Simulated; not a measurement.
input.yaml

```yaml
crystal:
  lattice:
    - [0.0, 2.5673885266, 2.5673885266]
    - [2.5673885266, 0.0, 2.5673885266]
    - [2.5673885266, 2.5673885266, 0.0]
  atoms:
    - { symbol: Th, position: [0.0, 0.0, 0.0] }
hamiltonian:
  xc: pbesol
  pseudopotentials:
    kind: paw
    paw:
      Th: "pseudopotentials/Th.paw"
basis:
  ecutwfc: 420
  fft_grid_basis: typed
kpoints:
  mp_grid: { grid: [17, 17, 17], shift: [0, 0, 0] }
magnetization:
  spin_polarized: false
scf:
  occupations: { method: fermi_dirac, width: 0.1 }
```

Output

```
Warning: the record states the generating functional pbe (its physics header spells it `PBE`), which answers neither for hamiltonian.xc's functional nor for the pbesol family's — results may be inconsistent (PPs are generated against a specific XC)
Engine: dft, x86_64-unknown-linux-gnu
Pseudopotentials: kind: paw
Pseudopotential: Th, paw, valence charge 12, recommended cutoff 420 eV (normal) 
Functional definition: PBEsol
  exchange = pbesol_x
  correlation = pbesol_c
Crystal: 1 atoms, lattice volume = 33.846 Å³
Basis set: ecut = 420 eV, 645 PW (Γ)
Bands: 10, of which v1, the nominal top of the filled ones, is band 6 counted from 1 (5 counted from 0)
Symmetry: 48 space group operations
Space group: Fm-3m (ITA 225), of the structure as read, at distance tolerance 3.2e-5 Å
k-points: 165 of 4913
Non-local potential: Th, projectors of the file, l = 0: 3, l = 1: 2, l = 2: 2, l = 3: 3
PAW form: soft (Blöchl's): semilocal exchange-correlation on the pseudo side does not see the compensation charge
PAW frozen core: Th, regenerated for the run's functional, and the local potential with it (the file was generated under x = pbe(κ = 0.804, μ = 0.2195149727645171), c = pbe(β = 0.06672455060314922))
PAW one-centre angular grid: Th, 590 points (default); XC on 64 Gauss nodes
Initial density: superposition of atomic densities (neutral atoms: chi_scale 0, normalization atom), corrected by the library's trained network
Initial wavefunctions: pseudopotential atomic-orbital guess
Functional: x = pbesol(κ = 0.804, μ = 0.12345679012345678), c = pbesol(β = 0.046)
SCF iter   1: F=—  HF=-13056.084691 eV  |F-HF|=—  |Δ(HF+E_count)|=         —  Δρ=4.85e-3  dr2=3.20e-3  ethr=1.77e-3  ⟨swp⟩=4.0  Hψ=8145  notcnv=0
SCF iter   2: F=—  HF=-13056.085050 eV  |F-HF|=—  |Δ(HF+E_count)|=   3.59e-4  Δρ=2.73e-3  dr2=1.03e-3  ethr=2.67e-5  ⟨swp⟩=1.7  Hψ=3296  notcnv=0
SCF iter   3: F=—  HF=-13056.085139 eV  |F-HF|=—  |Δ(HF+E_count)|=   8.85e-5  Δρ=1.44e-4  dr2=3.64e-6  ethr=8.55e-6  ⟨swp⟩=2.6  Hψ=2735  notcnv=0
SCF iter   4: F=—  HF=-13056.085141 eV  |F-HF|=—  |Δ(HF+E_count)|=   2.65e-6  Δρ=3.25e-5  dr2=3.80e-7  ethr=3.04e-8  ⟨swp⟩=2.0  Hψ=2493  notcnv=0
iter 5 did not close the SCF: its close was put off for the readings that it lacked (scf_convergence_deferred on its scf_iter line)
SCF iter   5: F=-13056.085141 eV  HF=-13056.085141 eV  |F-HF|=5.20e-9  |Δ(HF+E_count)|=   1.30e-7  Δρ=7.51e-6  dr2=1.90e-8  ethr=3.16e-9  ⟨swp⟩=2.0  Hψ=2734  notcnv=0
SCF iter   6: F=-13056.085141 eV  HF=-13056.085141 eV  |F-HF|=2.73e-10  |Δ(HF+E_count)|=  2.93e-10  Δρ=1.64e-6  dr2=3.11e-10  ethr=1.59e-10  ⟨swp⟩=1.0  Hψ=5005  notcnv=0
SCF 1 converged in 6 iterations: F = -13056.085141 eV  dr2 = 3.11e-10
SCF converged after 6 iterations
Free energy (F): -13056.085141 eV
Harris-Foulkes:  -13056.085141 eV  (|F-HF|=2.73e-10)
Internal energy: -13056.033178 eV  (E = F + TS)
E sigma→0 (E₀):  -13056.059159 eV
Entropy (-TS):   -0.051963 eV (-51.963 meV/atom)
Fermi energy:    14.682283 eV
--- Per-component energies (eV) ---
  E_band       = -12.131245
  E_kinetic    = 223.967698
  E_local      = -338.729362  (includes V_loc(G=0)·N_el)
  E_nonlocal   = 159.822865
  E_hartree    = 83.634218
  E_xc         = -385.210369
  E_vxc        = -176.972927  (∫ρ·V_xc dr)
  E_paw        = -11873.915662  (= ΣΔE_a)
  E_vpaw       = -47.488120  (= ΣTr[D̂ρ^β])
  E_aug_tail   = -0.000001  (compensation charges beyond the density's cutoff)
  E_ewald      = -925.739894
  E_core_change = 0.137329  (= ΣΔE_core)
  E_smearing   = -0.051963  (= −TS)
  E_closure    = -0.000000  (closes the sum)
  Σ components = -13056.085141   (vs F -13056.085141, Δ=0.00e0)
```

Timing: the run behind this took 1.4 s (wall time) on 4 threads (processor not recorded). The program was a development build.
